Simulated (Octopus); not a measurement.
# HfS (P-6m2) in Octopus: further runs

The runs below take HfS through single point, with PBE.

All numbers are computed with Octopus 16.4; they aren't measurements. Logs are shortened: lines on timing, memory, paths and dates and some standing lists are left out, and cuts for length are marked.

**1. Starting point**

Symmetry: P-6m2, No. 187, hexagonal system. Conventional cell: a = 3.385 Å, b = 3.385 Å, c = 3.429 Å, α = 90.00°, β = 90.00°, γ = 120.00°. Hf (site symmetry -6m2) is surrounded by 6 S at 2.60 Å. S (site symmetry -6m2) is surrounded by 6 Hf at 2.60 Å.

The cell comes from a database or a generator and needn't be the stable form of this composition.

**2. Single point, PBE, 17.02 Å³/atom**

Contents of inp:

```
CalculationMode = gs
UnitsOutput = eV_Angstrom
PeriodicDimensions = 3
ExperimentalFeatures = yes
PseudopotentialSet = pseudodojo_pbe
%LatticeParameters
 1*angstrom | 1*angstrom | 1*angstrom
%
%LatticeVectors
 3.3851959966 | 0 | 0
 -1.6925979983 | 2.9316657298 | 0
 0 | 0 | 3.42923596
%
%ReducedCoordinates
 "Hf" | 0 | 0 | 0
 "S" | 0.6666666667 | 0.3333333333 | 0.5
%
%Spacing
 0.12537763*angstrom | 0.12537763*angstrom | 0.12700874*angstrom
%
DerivativesOrder = 8
%KPointsGrid
 9 | 9 | 8
%
KPointsUseSymmetries = yes
XCFunctional = gga_x_pbe + gga_c_pbe
SmearingFunction = fermi_dirac
Smearing = 0.05*eV
ExtraStates = 8
Eigensolver = chebyshev_filter
ConvRelDens = 1e-6
MaximumIter = 120
```

Potentials or basis: pseudodojo_pbe (PseudoDojo 0.5, PBE).

Started as:

```
$ OMP_NUM_THREADS=1 octopus > out.log
```

out.log:

```text
Running octopus

[... 13 lines left out ...]

Input: [AllElectronType = no]
Input: [PseudopotentialSet = pseudodojo_pbe]
Reading Coordinates from ReducedCoordinates block

****************************** Species *******************************
  Species 'Hf'
    type             : pseudopotential
    file             : 'Hf.upf'
    file format      : UPF2
    valence charge   : 12.0
    atomic number    :  72
    form on file     : kleinman-bylander
    lmax             : 3
    llocal           : -1
    projectors per l : 2
    total projectors : 8
    application form : kleinman-bylander
    orbitals         : 10
    bound orbitals   : 10

  Species 'S'
    type             : pseudopotential
    file             : 'S.upf'
    file format      : UPF2
    valence charge   : 6.0
    atomic number    :  16
    form on file     : kleinman-bylander
    lmax             : 2
    llocal           : -1
    projectors per l : 2
    total projectors : 6
    application form : kleinman-bylander
    orbitals         :  4
    bound orbitals   :  4

**********************************************************************

***************************** Symmetries *****************************
Space group No.  187
International: P-6m2
Schoenflies: D3h^1
Info: The system has    12 symmorphic symmetries that can be used.
  Index                Rotation matrix                      Fractional translations
    1 :     1   0   0     0   1   0     0   0   1      0.000000    0.000000    0.000000
    2 :    -1  -1   0     1   0   0     0   0  -1      0.000000    0.000000    0.000000
    3 :     0   1   0    -1  -1   0     0   0   1      0.000000    0.000000    0.000000
    4 :     1   0   0     0   1   0     0   0  -1      0.000000    0.000000    0.000000
    5 :    -1  -1   0     1   0   0     0   0   1      0.000000    0.000000    0.000000
    6 :     0   1   0    -1  -1   0     0   0  -1      0.000000    0.000000    0.000000
    7 :     0  -1   0    -1   0   0     0   0  -1      0.000000    0.000000    0.000000
    8 :     1   1   0     0  -1   0     0   0   1      0.000000    0.000000    0.000000
    9 :    -1   0   0     1   1   0     0   0  -1      0.000000    0.000000    0.000000
   10 :     0  -1   0    -1   0   0     0   0   1      0.000000    0.000000    0.000000
   11 :     1   1   0     0  -1   0     0   0  -1      0.000000    0.000000    0.000000
   12 :    -1   0   0     1   1   0     0   0   1      0.000000    0.000000    0.000000
Info: The system also has     0 nonsymmorphic symmetries (not used for electrons).
**********************************************************************

Input: [CurvMethod = curv_affine]
Input: [DerivativesStencil = stencil_stargeneral]

****************************** Lattice *******************************
  Lattice Vectors [A]
    3.385196    0.000000    0.000000
   -1.692598    2.931666    0.000000
    0.000000    0.000000    3.429236
  Cell volume =            34.0326 [A^3]
  Reciprocal-Lattice Vectors [A^-1]
    1.856077    1.071607   -0.000000
    0.000000    2.143213    0.000000
    0.000000   -0.000000    1.832241
  Cell angles [degree]
    alpha =   90.000
    beta  =   90.000
    gamma =  120.000
**********************************************************************

Checking if the generated full k-point grid is symmetric

    60 k-points generated from parameters :
 ---------------------------------------------------
    n =    9    9    8

    s1  =  0.50  0.50  0.00

   index |      weight  |             coordinates              |
       1 |     0.001543 |    0.000000    0.000000    0.000000  |
       2 |     0.009259 |    0.111111    0.000000    0.000000  |
       3 |     0.003086 |    0.000000    0.000000    0.125000  |
       4 |     0.009259 |    0.111111    0.111111    0.000000  |
       5 |     0.018519 |    0.111111    0.000000    0.125000  |
       6 |     0.018519 |    0.111111    0.111111    0.125000  |
[... 156 lines left out ...]
**   Cannot do LCAO for all states because there are not enough atomic orbitals.
**   Required: 17. Available: 14. 3 orbitals will be randomized.

Info: Unnormalized total charge =     18.004481
Info: Renormalized total charge =     18.000000

** Warning:
**   Symmetrization discrepancy ratio (scalar) =  2.66544E-05

Info: Setting up Hamiltonian.
Info: Performing initial LCAO calculation with     14 orbitals.
Info: Getting Hamiltonian matrix elements.

Eigenvalues [eV]
 #st  Spin   Eigenvalue      Occupation
#k =       1, k = (  0.000000,  0.000000,  0.000000)
   1   --   -51.862958       2.000000
   2   --   -20.629440       2.000000
   3   --   -20.491462       2.000000
   4   --   -20.491421       2.000000
   5   --    -6.576669       2.000000
   6   --     5.813052       2.000000
   7   --     5.813476       2.000000
   8   --     5.989410       2.000000
   9   --     7.463901       2.000000
  10   --    12.990134       2.000000
  11   --    13.436502       2.000000
  12   --    13.436608       2.000000
  13   --    13.600519       2.000000
  14   --    13.601163       2.000000
#k =       2, k = (  0.111111,  0.000000,  0.000000)
   1   --   -51.847799       2.000000
   2   --   -20.609831       2.000000
   3   --   -20.474052       2.000000
   4   --   -20.399889       2.000000
   5   --    -6.387681       2.000000
   6   --     5.707966       2.000000
   7   --     6.013660       2.000000
   8   --     6.081622       2.000000
   9   --     7.804958       2.000000
  10   --    13.232512       2.000000
  11   --    13.678890       2.000000
  12   --    13.985114       2.000000
  13   --    14.071785       2.000000
  14   --    14.407727       1.999714
[... 58 further k-points ...]
Fermi energy =    14.850394 eV
Generating random wavefunctions for states       15 and above
Orthogonalizing wavefunctions.
Info: Ground-state restart information will be written to 'restart/gs'.
Info: SCF using complex wavefunctions.
Info: Starting SCF iteration.

** Warning:
**   Symmetrization discrepancy ratio (scalar) =  5.65542E-02

*********************** SCF CYCLE ITER #    1 ************************
 etot  = -1.83068392E+03 abs_ev   =  4.12E+01 rel_ev   =  2.10E-01
 ediff =        6.73E+01 abs_dens =  8.60E-01 rel_dens =  4.78E-02
Matrix vector products: 1500
Converged eigenvectors: 0

#  State  KPoint  Eigenvalue [eV]  Occupation    Error
      1       1      -51.865430    2.000000   ( 1.9E-06)
      1       3      -51.864199    2.000000   ( 2.5E-06)
      1       2      -51.863251    2.000000   ( 5.1E-06)
      1       5      -51.862027    2.000000   ( 5.5E-06)
      1       8      -51.861226    2.000000   ( 9.4E-06)
      1       4      -51.859400    2.000000   ( 1.0E-05)
      1      11      -51.859072    2.000000   ( 1.2E-05)
      1      19      -51.858250    2.000000   ( 5.4E-05)
[... 23 lines left out ...]
     17      14       24.920147    0.000000   ( 2.3E-01)
     17      33       24.947745    0.000000   ( 1.7E-01)
     17      45       25.002955    0.000000   ( 2.2E-01)
     17      16       25.151494    0.000000   ( 2.1E-01)
     17      29       25.280922    0.000000   ( 2.1E-01)
     17      32       25.400514    0.000000   ( 1.9E-01)
     17      46       25.552269    0.000000   ( 1.8E-01)
     17      17       25.763171    0.000000   ( 2.3E-01)

Density of states:

----------------------------%-----------------------------------------
----------------------------%-----------------------------------------
----------------------------%-----------------------------------------
----------------------------%-----------------------------------------
----------------------------%-----------------------------------------
----------------------------%-----------------------------------------
----------------------------%-----------------------------%-----------
%---------------------------%---------------------%%--%--%%%%---------
%---------------------------%-------------%-----%%%%--%-%%%%%-%--%----
%---------------------------%------------%%-----%%%%-%%-%%%%%%%%%%%%%-
                                                       ^

Fermi energy =    10.195406 eV

**********************************************************************

*********************** SCF CYCLE ITER #    2 ************************
 etot  = -1.83361805E+03 abs_ev   =  2.15E+00 rel_ev   =  1.09E-02
 ediff =        1.08E-01 abs_dens =  1.54E-01 rel_dens =  8.56E-03
Matrix vector products: 1500
Converged eigenvectors: 0
[... 127 lines left out ...]
*********************** SCF CYCLE ITER #   13 ************************
 etot  = -1.83749740E+03 abs_ev   =  1.06E-04 rel_ev   =  5.27E-07
 ediff =        5.01E-06 abs_dens =  2.17E-06 rel_dens =  1.21E-07
Matrix vector products: 1500
Converged eigenvectors: 0

#  State  KPoint  Eigenvalue [eV]  Occupation    Error
      1       1      -52.680137    2.000000   ( 2.2E-07)
      1       3      -52.678963    2.000000   ( 1.1E-07)
      1       2      -52.678092    2.000000   ( 2.2E-07)
      1       5      -52.676925    2.000000   ( 2.2E-07)
      1       8      -52.676128    2.000000   ( 1.3E-07)
      1       4      -52.674479    2.000000   ( 2.2E-07)
      1      11      -52.674106    2.000000   ( 2.2E-07)
      1       6      -52.673323    2.000000   ( 2.2E-07)
[... 23 lines left out ...]
     17      34       21.553449    0.000000   ( 3.4E-02)
     17      32       21.749813    0.000000   ( 1.9E-02)
     17      40       22.024921    0.000000   ( 5.8E-02)
     17      35       22.325575    0.000000   ( 3.6E-02)
     17      19       22.596860    0.000000   ( 5.0E-02)
     17      42       22.874003    0.000000   ( 6.5E-02)
     17      38       23.242588    0.000000   ( 5.9E-02)
     17      33       23.755998    0.000000   ( 2.5E-02)

Density of states:

----------------------------%-----------------------------------------
----------------------------%-----------------------------------------
----------------------------%-----------------------------------------
----------------------------%-----------------------------------------
----------------------------%-----------------------------------------
----------------------------%-----------------------------------------
----------------------------%-------------------------------%---------
%---------------------------%--------------%------%-%-----%%%%----%---
%---------------------------%--------------%------%%%%-%--%%%%%%%%%---
%---------------------------%--------------%------%%%%-%%%%%%%%%%%%%--
                                                         ^

Fermi energy =     9.982681 eV

**********************************************************************

Info: SCF converged in   13 iterations

** Warning:
**   Some of the states are not fully converged!

Info: Number of matrix-vector products:      19500
Info: Finished writing information to 'restart/gs'.

Octopus emitted 17 warnings.
```

Wall time 8 min (1 thread of Arm Neoverse V1, shared host); peak memory 1.1 GiB.

What came out:

```yaml
Free_energy: -1837.4985 eV
Band_gap_on_the_k_mesh: none (metal or under the smearing width)
```

**3. Single point, PBE, 17.02 Å³/atom**

Changes to inp since step 2:

```diff
@@ -4,3 +4,3 @@
 ExperimentalFeatures = yes
-PseudopotentialSet = pseudodojo_pbe
+PseudopotentialSet = sg15
 %LatticeParameters
@@ -29,4 +29,5 @@
 ExtraStates = 8
-Eigensolver = chebyshev_filter
+Eigensolver = rmmdiis
 ConvRelDens = 1e-6
 MaximumIter = 120
+SCFCalculateStress = yes
```

Potentials or basis: sg15 (PBE).

Started as:

```
$ OMP_NUM_THREADS=1 octopus > out.log
```

Wall time 29 min (1 thread of Arm Neoverse V1, shared host); peak memory 1.4 GiB.

It converged, with:

```
Free energy            : -6368.9382 eV
Pressure               : 2.8 GPa
Band gap on the k mesh : none (metal or under the smearing width)
```

**4. Single point, PBE, 17.02 Å³/atom**

Changes to inp since step 3:

```diff
@@ -4,3 +4,3 @@
 ExperimentalFeatures = yes
-PseudopotentialSet = sg15
+PseudopotentialSet = pseudodojo_pbesol
 %LatticeParameters
@@ -29,5 +29,4 @@
 ExtraStates = 8
-Eigensolver = rmmdiis
+Eigensolver = chebyshev_filter
 ConvRelDens = 1e-6
 MaximumIter = 120
-SCFCalculateStress = yes
```

Potentials or basis: pseudodojo_pbesol (PseudoDojo 0.4, PBEsol).

Started as:

```
$ OMP_NUM_THREADS=1 octopus > out.log
```

Run time: 6.3 min. Hardware: 1 thread of Arm Neoverse V1, shared host; peak memory 1.1 GiB.

The run converged. Its results:

```yaml
Free_energy: -1841.2836 eV
Band_gap_on_the_k_mesh: none (metal or under the smearing width)
```

Caveat: the potentials were made for another functional, which shifts forces and pressure.

**5. Single point, PBE, 17.02 Å³/atom**

Changes to inp since step 4:

```diff
@@ -4,3 +4,3 @@
 ExperimentalFeatures = yes
-PseudopotentialSet = pseudodojo_pbesol
+PseudopotentialSet = pseudodojo_lda
 %LatticeParameters
```

Potentials or basis: pseudodojo_lda (PseudoDojo 0.4, LDA).

Started as:

```
$ OMP_NUM_THREADS=1 octopus > out.log
```

It took 6.3 min on 1 thread of Arm Neoverse V1, shared host; peak memory 1.1 GiB.

The run converged. Its results:

| Quantity | Value |
| --- | --- |
| Free energy | -1845.0853 eV |
| Band gap on the k mesh | none (metal or under the smearing width) |

Caveat: the potentials were made for another functional, which shifts forces and pressure.
